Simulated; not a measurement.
# CsH: eigenvalues along the path

```
Cs H
1.0
     0.00000    3.18800    3.18800
     3.18800    0.00000    3.18800
     3.18800    3.18800    0.00000
Cs H
1 1
Direct
  0.00000 0.00000 0.00000
  0.50000 0.50000 0.50000
```

Atoms are numbered in the order listed.

The cell is COD entry 9008622, as deposited and not checked against the literature; nothing was relaxed.

Spin–orbit coupling is left out, though it moves levels of the heavy atoms by tenths of an eV or more.

Level of theory: DFT, PBEsol, all-electron LAPW, scalar-relativistic.

Numerical set-up: a Γ-centred 8×8×8 k mesh, Fermi–Dirac smearing of 0.03 eV, basis error target 0.5 meV/atom, no spin polarisation.

Path points, in fractions of the reciprocal vectors: Γ (0.000, 0.000, 0.000), X (0.500, 0.000, 0.500), U (0.625, 0.250, 0.625), K (0.375, 0.375, 0.750), L (0.500, 0.500, 0.500), W (0.500, 0.250, 0.750). Levels in eV from the valence-band top; bands 9 to 15, counted from the lowest band of the run. The gap is 2.15 eV, direct at L (0.5, 0.5, 0.5).

```
# k(1/Å) point b9 b10 b11 b12 b13 b14 b15
0.000 Γ -21.44 -7.88 -7.88 -7.88 -1.78 5.14 5.14
0.070 - -21.44 -7.90 -7.89 -7.89 -1.75 5.08 5.16
0.141 - -21.44 -7.93 -7.90 -7.90 -1.67 4.93 5.20
0.211 - -21.43 -7.99 -7.91 -7.91 -1.55 4.73 5.23
0.282 - -21.43 -8.06 -7.94 -7.94 -1.40 4.49 4.86
0.352 - -21.42 -8.14 -7.96 -7.96 -1.25 4.25 4.54
0.422 - -21.40 -8.22 -7.99 -7.99 -1.11 4.02 4.31
0.493 - -21.39 -8.31 -8.02 -8.02 -1.02 3.80 4.20
0.563 - -21.38 -8.38 -8.05 -8.05 -0.97 3.61 4.23
0.633 - -21.37 -8.45 -8.08 -8.08 -0.98 3.45 4.37
0.704 - -21.36 -8.50 -8.11 -8.11 -1.02 3.31 4.61
0.774 - -21.35 -8.55 -8.13 -8.13 -1.07 3.20 4.90
0.845 - -21.35 -8.58 -8.14 -8.14 -1.12 3.12 5.19
0.915 - -21.34 -8.60 -8.15 -8.15 -1.16 3.07 5.41
0.985 X -21.34 -8.61 -8.16 -8.16 -1.18 3.06 5.49
1.010 - -21.34 -8.60 -8.16 -8.16 -1.17 3.06 5.48
1.035 - -21.34 -8.60 -8.16 -8.16 -1.17 3.07 5.47
1.060 - -21.34 -8.60 -8.17 -8.15 -1.15 3.08 5.44
1.085 - -21.34 -8.59 -8.18 -8.15 -1.14 3.10 5.40
1.110 - -21.34 -8.59 -8.19 -8.15 -1.12 3.13 5.35
1.135 - -21.34 -8.58 -8.20 -8.15 -1.09 3.15 5.30
1.160 - -21.34 -8.57 -8.22 -8.14 -1.06 3.18 5.24
1.185 - -21.34 -8.56 -8.24 -8.14 -1.03 3.22 5.17
1.209 - -21.34 -8.55 -8.26 -8.13 -0.99 3.25 5.10
1.234 - -21.34 -8.54 -8.28 -8.13 -0.95 3.28 5.03
1.259 - -21.34 -8.53 -8.30 -8.12 -0.91 3.30 4.95
1.284 - -21.34 -8.52 -8.32 -8.11 -0.87 3.32 4.88
1.309 - -21.34 -8.50 -8.34 -8.10 -0.82 3.34 4.81
1.334 U -21.34 -8.49 -8.36 -8.10 -0.78 3.34 4.73
1.377 - -21.34 -8.48 -8.37 -8.10 -0.75 3.35 4.68
1.420 - -21.34 -8.47 -8.37 -8.10 -0.73 3.38 4.61
1.463 - -21.34 -8.47 -8.37 -8.11 -0.70 3.43 4.51
1.506 - -21.34 -8.47 -8.36 -8.11 -0.68 3.48 4.40
1.549 - -21.34 -8.47 -8.35 -8.12 -0.66 3.55 4.30
1.592 - -21.35 -8.48 -8.34 -8.13 -0.65 3.60 4.21
1.636 - -21.35 -8.48 -8.33 -8.13 -0.64 3.63 4.18
1.679 - -21.35 -8.48 -8.34 -8.13 -0.65 3.60 4.21
1.722 - -21.34 -8.47 -8.35 -8.12 -0.66 3.55 4.30
1.765 - -21.34 -8.47 -8.36 -8.11 -0.68 3.48 4.40
1.808 - -21.34 -8.47 -8.37 -8.11 -0.70 3.43 4.51
1.851 - -21.34 -8.47 -8.37 -8.10 -0.73 3.38 4.61
1.894 - -21.34 -8.48 -8.37 -8.10 -0.75 3.35 4.68
1.937 K -21.34 -8.49 -8.36 -8.10 -0.78 3.34 4.73
2.012 - -21.35 -8.43 -8.42 -8.07 -0.64 3.32 4.52
2.087 - -21.35 -8.47 -8.38 -8.05 -0.53 3.24 4.34
2.161 - -21.35 -8.50 -8.32 -8.02 -0.44 3.16 4.20
2.236 - -21.36 -8.51 -8.25 -7.99 -0.42 3.13 4.09
2.311 - -21.37 -8.49 -8.19 -7.97 -0.46 3.18 4.04
2.385 - -21.38 -8.45 -8.13 -7.95 -0.57 3.32 4.04
2.460 - -21.39 -8.39 -8.08 -7.93 -0.73 3.55 4.09
2.535 - -21.40 -8.31 -8.03 -7.92 -0.92 3.85 4.19
2.609 - -21.41 -8.22 -7.98 -7.90 -1.13 4.20 4.33
2.684 - -21.42 -8.12 -7.95 -7.90 -1.33 4.52 4.57
2.759 - -21.43 -8.03 -7.92 -7.89 -1.51 4.72 4.91
2.833 - -21.44 -7.95 -7.90 -7.89 -1.65 4.92 5.13
2.908 - -21.44 -7.90 -7.89 -7.88 -1.75 5.08 5.15
2.983 Γ -21.44 -7.88 -7.88 -7.88 -1.78 5.14 5.14
3.043 - -21.44 -7.89 -7.88 -7.88 -1.76 5.10 5.15
3.104 - -21.44 -7.93 -7.89 -7.89 -1.69 4.97 5.18
3.165 - -21.44 -7.99 -7.89 -7.89 -1.60 4.75 5.23
3.226 - -21.43 -8.06 -7.90 -7.90 -1.47 4.47 5.26
3.287 - -21.42 -8.15 -7.91 -7.91 -1.31 4.15 5.27
3.348 - -21.41 -8.24 -7.92 -7.92 -1.13 3.83 5.24
3.409 - -21.41 -8.34 -7.93 -7.93 -0.95 3.51 5.16
3.470 - -21.40 -8.43 -7.94 -7.94 -0.76 3.21 5.06
3.531 - -21.39 -8.52 -7.95 -7.95 -0.57 2.93 4.95
3.592 - -21.38 -8.59 -7.96 -7.96 -0.40 2.68 4.86
3.653 - -21.38 -8.65 -7.97 -7.97 -0.24 2.46 4.78
3.714 - -21.37 -8.69 -7.97 -7.97 -0.11 2.29 4.72
3.775 - -21.37 -8.72 -7.98 -7.98 -0.03 2.18 4.69
3.836 L -21.37 -8.73 -7.98 -7.98 0.00 2.15 4.68
3.886 - -21.37 -8.73 -7.98 -7.98 -0.01 2.16 4.67
3.935 - -21.37 -8.72 -8.00 -7.98 -0.04 2.22 4.66
3.985 - -21.36 -8.71 -8.02 -7.99 -0.09 2.31 4.63
4.035 - -21.36 -8.69 -8.06 -8.00 -0.16 2.43 4.59
4.085 - -21.36 -8.66 -8.10 -8.01 -0.23 2.58 4.54
4.135 - -21.36 -8.63 -8.14 -8.03 -0.31 2.74 4.47
4.184 - -21.35 -8.60 -8.19 -8.05 -0.40 2.93 4.41
4.234 - -21.35 -8.57 -8.24 -8.07 -0.48 3.13 4.33
4.284 - -21.35 -8.53 -8.28 -8.09 -0.55 3.33 4.27
4.334 - -21.35 -8.49 -8.32 -8.12 -0.61 3.53 4.20
4.383 - -21.34 -8.46 -8.35 -8.15 -0.67 3.72 4.15
4.433 - -21.34 -8.42 -8.37 -8.17 -0.70 3.90 4.11
4.483 - -21.34 -8.40 -8.39 -8.19 -0.73 4.03 4.09
4.533 W -21.34 -8.39 -8.39 -8.20 -0.74 4.08 4.08
4.568 - -21.34 -8.42 -8.37 -8.20 -0.74 3.96 4.21
4.603 - -21.34 -8.44 -8.34 -8.20 -0.76 3.84 4.35
4.638 - -21.34 -8.46 -8.32 -8.20 -0.79 3.72 4.48
4.674 - -21.34 -8.49 -8.29 -8.19 -0.83 3.61 4.61
4.709 - -21.34 -8.51 -8.27 -8.19 -0.87 3.51 4.75
4.744 - -21.34 -8.53 -8.25 -8.18 -0.92 3.42 4.88
4.779 - -21.34 -8.54 -8.23 -8.18 -0.97 3.34 5.00
4.814 - -21.34 -8.56 -8.21 -8.17 -1.02 3.27 5.12
4.850 - -21.34 -8.57 -8.19 -8.17 -1.06 3.20 5.22
4.885 - -21.34 -8.58 -8.18 -8.17 -1.10 3.15 5.31
4.920 - -21.34 -8.59 -8.17 -8.16 -1.13 3.11 5.39
4.955 - -21.34 -8.60 -8.16 -8.16 -1.16 3.08 5.44
4.990 - -21.34 -8.60 -8.16 -8.16 -1.17 3.06 5.48
5.025 X -21.34 -8.61 -8.16 -8.16 -1.18 3.06 5.49
```

Time and hardware: the run behind this (2 atoms in its input) took 8 s of wall time on one thread of Arm Neoverse V2, with a peak memory of 0.23 GiB. Launch command: `dft run input.yaml --threads 1 --pin off --max-ram 3072MiB --backend cpu --events-out ev --progress --plain --runs-dir out`. The host was shared with other jobs. The program was a development build.
